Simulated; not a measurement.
## Au: relaxation of cell and atoms with BLYP

Au:

```xyz
1
Lattice="0.0000 2.0350 2.0350 2.0350 0.0000 2.0350 2.0350 2.0350 0.0000" Properties=species:S:1:pos:R:3 pbc="T T T"
Au    0.0000    0.0000    0.0000
```

- Program: an electronic-structure code
- Task: relaxation of cell and atoms
- Functional: BLYP
- Potentials or basis: built-in PAW
- Cutoff: 420 eV (not typed: the program's choice for these potentials)
- k mesh: 11 × 11 × 11
- Occupations: fermi-dirac, width 0.05 eV
- Spin: no spin polarisation

- Relaxed volume: 19.41 Å³/atom
- Relaxed cell: a = 3.017 Å, b = 3.017 Å, c = 3.017 Å, α = 60.00°, β = 60.00°, γ = 60.00°
- Space group after relaxing (to 0.05 Å): Fm-3m (No. 225)
- Energy gained by relaxing: 152.2 meV/atom
- Ionic steps: 5
- Pressure after relaxing: 0.0 GPa

The path:
```
step  energy change (eV)  largest force (eV/Å)  volume (Å³)
   1              0.0000                0.0000        16.85
   2             -0.1513                0.0000        19.44
   3             -0.1514                0.0000        19.42
   4             -0.1514                0.0000        19.41
   5             -0.1522                0.0000        19.41
```

Final structure:
```yaml
crystal:
  lattice:
    - [0.00000, 2.13302, 2.13302]
    - [2.13302, 0.00000, 2.13302]
    - [2.13302, 2.13302, 0.00000]
  atoms:
    - { symbol: Au, position: [0.00000, 0.00000, 0.00000] }
```

Wall time 2.2 s on 2 threads of Arm Neoverse V1 (shared host), peak memory 0.28 GiB.

Caveat: the volume moved by over 15 %; the plane-wave basis is chosen anew once the cell has moved, so the energies of steps on either side of that aren't comparable; the volume moved by +15 % from the deposited cell, more than functionals usually miss; the PAW data sets come from PBE, with cores solved anew for the run's functional, which leaves a small shift of forces and pressure. BLYP gives volumes clearly too large for solids.
